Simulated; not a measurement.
Runs of the program on Ni. It takes space group Fm-3m (No. 225, cubic). The conventional cell has a = 3.475 Å, b = 3.475 Å, c = 3.475 Å, α = 90.00°, β = 90.00°, γ = 90.00°. Around Ni (site symmetry m-3m) lie 12 Ni at 2.46 Å.

| task | level | cell | points for each segment of the path | gap on the mesh (eV) | pressure (GPa) | moment (μB) | relaxed volume (Å³/atom) |
| --- | --- | --- | --- | --- | --- | --- | --- |
| band structure | HSE06 | as given | 4 | none | (a) | 0.99 | - |
| relaxation of cell and atoms | HF | relaxed | - | none | 0.0 | 0.99 | (b) |
| relaxation of cell and atoms | B3LYP | relaxed | - | none | 0.0 | 0.85 | 11.18 |
| single point | HF | as given | - | none | 35.8 | 0.99 | - |

Alike in all rows: potentials or basis built-in PAW; spin collinear, ferromagnetic start; k mesh 7 × 7 × 7; cutoff (eV) 420; smearing fermi-dirac 0.05 eV; the mesh is coarse, so values aren't converged.

Estimate the missing entries.

(a) 6.4; (b) 12.73.

Caveats: all runs use coarse meshes; the magnetic or orbital state may not be the lowest; the PAW data sets come from PBE, with cores solved anew for the run's functional, which leaves a small shift of forces and pressure; the thresholds are loose for stress (some runs); the plane-wave basis is chosen anew once the cell has moved, so the energies of steps on either side of that aren't comparable (some runs); the volume moved by over 15 % (some runs); so large a pressure means that the cell lies far from this level's equilibrium, or that cutoff or potentials fall short (some runs); the pressure holds a Pulay correction of +3.6 GPa for the finite cutoff (some runs).

A gap of «none» marks a metal or a gap under the smearing width.

Wall times: HF single point, 34 s; B3LYP cell relaxation, 74 s; HSE06 band structure, 2.2 min; HF cell relaxation, 3 min. They ran on 2 threads of Intel Xeon Platinum 8375C (Ice Lake) or Intel Xeon Platinum 8488C (Sapphire Rapids). Launch command: `dft run input.yaml --threads 2 --pin off --max-ram 5632MiB --backend cpu --events-out ev --progress --plain --runs-dir out`. Each time covers all that its run computed. The hosts were shared with other jobs. The program was a development build.
